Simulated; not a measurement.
# CaIr2: a fit and a missing row

CaIr2, Fd-3m, a = 7.578 Å. The structure is a Materials Project entry; whether it is the stable form wasn't checked. The program: PBE, PAW, 420 eV, Γ-centred 8×8×8 mesh on 6 atoms, Gaussian smearing 0.10 eV; no spin polarisation. Symmetry fixes shape and atoms, so the cell is only scaled; pressure is positive in compression.

| V (Å³/atom) | P (GPa) |
| --- | --- |
| 15.958 | 28.79 |
| 16.502 | 19.63 |
| 17.046 | 11.93 |
| 17.590 | 5.45 |
| 18.134 | -0.01 |
| 18.678 | -4.60 |
| 19.222 | ? |
| 19.948 | -12.64 |

Take V0 = 18.134 Å³/atom, count pressures from its P0 = -0.01 GPa, fit the third-order Birch–Murnaghan form to the other rows, and predict the missing pressure.

With the Eulerian strain f = ½[(V0/V)^(2/3) − 1] and y = (P − P0)/[3f(1 + 2f)^(5/2)], the form is the line y = B0 + 1.5 B0 (B0′ − 4) f. Rows (f, y): 0.04448, 174.4; 0.03244, 172.5; 0.02106, 170.5; 0.01026, 168.6; -0.00976, 164.7; -0.03079, 160.3. Means f = 0.01128, y = 168.50; Σ(Δf)² = 0.003859, ΣΔfΔy = 0.7249; the slope is their ratio. y = 166.4 + 187.8 f GPa, so B0 = 166.4 GPa and B0′ = 4 + 2 × (187.8)/(3 × 166.4) = 4.75. At V = 19.222, f = -0.01905, y = 162.82 and P = -8.45 GPa. The run gave -8.45 GPa, the same to the digits shown.

Spin–orbit coupling is left out, which can shift energies with elements as heavy as these.

Cost: 8 runs of about 0.95 core-minutes in all, on Intel Xeon 6975P-C (Granite Rapids) (shared hosts).